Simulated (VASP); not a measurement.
A run of VASP 6.6.1:

run.py

```python
from ase.calculators.vasp import Vasp
from ase.dft.bandgap import bandgap
from ase.io import read

atoms = read('RbCl.xyz')
calc = Vasp(
    directory='calc',
    xc='lda',
    pp='LDA',
    setups='recommended',
    pp_version='54',
    prec='Accurate',
    encut=520,
    ediff=1e-07,
    ismear=0,
    sigma=0.02,
    lreal=False,
    lasph=True,
    nelm=80,
    algo='Normal',
    isif=2,
    lwave=False,
    lcharg=False,
    kpts=[7, 7, 7],
    gamma=True,
)
atoms.calc = calc

print('energy (eV):', atoms.get_potential_energy())
print('free energy (eV):', atoms.get_potential_energy(force_consistent=True))
print('forces (eV/A):')
print(atoms.get_forces())
print('stress (eV/A^3, Voigt):', atoms.get_stress())
print('Fermi level (eV):', calc.get_fermi_level())
gap, top, bottom = bandgap(calc)
print('band gap (eV):', gap, 'from (spin, k, band)', top, 'to', bottom)
```

Contents of RbCl.xyz:

```xyz
2
Lattice="3.9359705100 0.0000000000 0.0000000000 0.0000000000 3.9359705100 0.0000000000 0.0000000000 0.0000000000 3.9359705100" Properties=species:S:1:pos:R:3 pbc="T T T"
Rb     0.0000000000      0.0000000000      0.0000000000
Cl     1.9679852550      1.9679852550      1.9679852550
```

Potentials or basis: VASP PAW LDA potentials, release 54 (Rb_sv, Cl).

The run is started by

```bash
$ python run.py
```

Hardware: 1 thread of Intel(R) Xeon(R) Platinum 8488C (Sapphire Rapids), on a shared host.

**Question.** How long does it take, and how much memory?

**Answer.** Wall time 16 s on 1 thread of Intel(R) Xeon(R) Platinum 8488C (Sapphire Rapids) (shared host), peak memory 0.15 GiB. Counts: scf iterations 13, k points 20.
